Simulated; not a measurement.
TlBi2

The computed numbers are results of PBE with spin–orbit coupling (two-component spinors) in a plane-wave PAW code at 420 eV, Γ-centred 8×8×10 mesh, 0.05 eV Gaussian smearing. The datasets are the program's generated set soft_2.

```
Bi Tl
1.0
     5.82124    0.00000    0.00000
    -2.91062    5.04134    0.00000
     0.00000    0.00000    3.42670
Bi Tl
2 1
Direct
  0.66667 0.33333 0.50000
  0.33333 0.66667 0.50000
  0.00000 0.00000 0.00000
```

The chain of runs began from a structure of the Materials Project database, expanded in volume; all values here are this work's own. Such entries can be computed or ordered models and not known phases.

The run above is the reference. The same cell was run again with other input settings; several of them aren't fit for production, so the rows show the settings' effect and aren't properties of the material.

```tsv
keys changed	outcome	ΔE (meV/atom)	P (GPa)	gap on the mesh (eV)	cell moment (μB)	largest force component (eV/Å)	SCF iterations	rough core-seconds	new warnings
none (reference)	converged	0.0	0.0	metal	0.00 (no moment typed)	0.000	–	–	–
basis.ecutwfc: 420 → "700 eV"	converged	-1.6	0.0	metal	0.00 (no moment typed)	0.000	8	70	–
scf.n_extra_bands: 16; basis.ecutwfc: 420 → "350 eV"	converged	3.3	0.0	metal	0.00 (no moment typed)	0.000	8	80	cutoff below recommended
hamiltonian.xc: "pbe" → "pbesol"; basis.xc_grid: 1	converged	–	-2.5	metal	0.00 (no moment typed)	0.000	8	60	–
basis.ecutwfc: 420 → "33.1 Ry"	converged	-0.8	0.0	metal	0.00 (no moment typed)	0.000	8	40	–
accuracy: "low"; scf.initial_density.chi_scale: 0.3	converged	0.0	0.0	metal	0.00 (no moment typed)	0.000	9	40	–
scf.eigensolver.kind: "davidson"	converged	0.0	0.0	metal	0.00 (no moment typed)	0.000	9	70	–
```

ΔE is the energy with the smearing extrapolated to zero. It is left out where the change alters the Hamiltonian or the spin treatment. The varied runs start from atomic densities (corrected by the program's trained start where that serves), with the default search for lower states unless a row changes it.

Q: What happens with these changes: hamiltonian.xc: "pbe" → "revpbe"?

A: outcome converged, P (GPa) 1.0, gap on the mesh (eV) metal, cell moment (μB) 0.00 (no moment typed), largest force component (eV/Å) 0.000, SCF iterations 8, rough core-seconds 30.

Q: What happens with these changes: accuracy: "high"; basis.ecutwfc: 420 → "40.4 Ry"?

A: outcome converged, ΔE (meV/atom) -1.5, P (GPa) 0.0, gap on the mesh (eV) metal, cell moment (μB) 0.00 (no moment typed), largest force component (eV/Å) 0.000, SCF iterations 11, rough core-seconds 70.

Changing scf.eigensolver.kind only steers the path to self-consistency, so the energy stays within 0.5 meV/atom.

Hardware for the timed runs behind this: 4 threads of Arm Neoverse V2. The hosts were shared, and the program was a development build.
